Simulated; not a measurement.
TePt: start and end of a relaxation

The cell of TePt is invented: random cell by space group and Wyckoff sites (P4mm, No. 99). The dimensions are guesses.

POSCAR.start

```
Te Pt
1.0
     3.51437    0.00000    0.00000
     0.00000    3.51437    0.00000
     0.00000    0.00000    4.89346
Te Pt
1 1
Direct
  0.50000 0.50000 0.69728
  0.00000 0.00000 0.54366
```

Computed with DFT PBE, scalar-relativistic, plane waves, PAW. Cutoff 420 eV, Gaussian smearing, Γ-centred meshes. Cell and atoms relax first on a coarse mesh and then on a finer one. In between, the cell is made exact in the group found at 0.06 Å. In metals the finer mesh still leaves noise of several meV/atom or more. The steps can't lower the symmetry of their start. No spin polarisation.

POSCAR.end

```
Te Pt
1.0
     3.57110    0.00000    0.00000
     0.00000    3.57110    0.00000
     0.00000    0.00000    4.48150
Te Pt
1 1
Direct
  0.50000 0.50000 0.71892
  0.00000 0.00000 0.52202
```

The symmetry stays P4mm (No. 99). The volume per atom shrinks by 5.4 %, from 30.2 to 28.6 Å³. The shortest distance goes from 2.60 Å (Te–Pt) to 2.67 Å (Te–Pt).

```yaml
Volume_per_atom: 28.6 Å³
Density: 9.4 g/cm³
Energy_over_the_elements: +0.10 eV/atom
Gap_on_the_16×16×12_mesh_of_the_2-atom_cell: 0 eV (a metal)
```

Energies over the elements count from the elements' standard structures at the same level, with no fitted energy shifts. A positive value: parting into the elements would lower its energy.

The last run used Gaussian smearing of 0.10 eV. Weakly bound directions are ill-defined at this level, which has no dispersion term. These runs have no spin–orbit coupling, which can matter for Pt and Te. The reference form of Te is held partly by dispersion forces, which this level lacks. Symmetry constrained the relaxation, so the result can be a saddle point. In all, the 4 runs took 5.7 min on 1 thread of Arm Neoverse V1, with other jobs on the host. Another cell of TePt relaxed alike, in R-3m (a cell as deposited in COD), lies 0.44 eV/atom lower, so this cell isn't the stable form at this level.
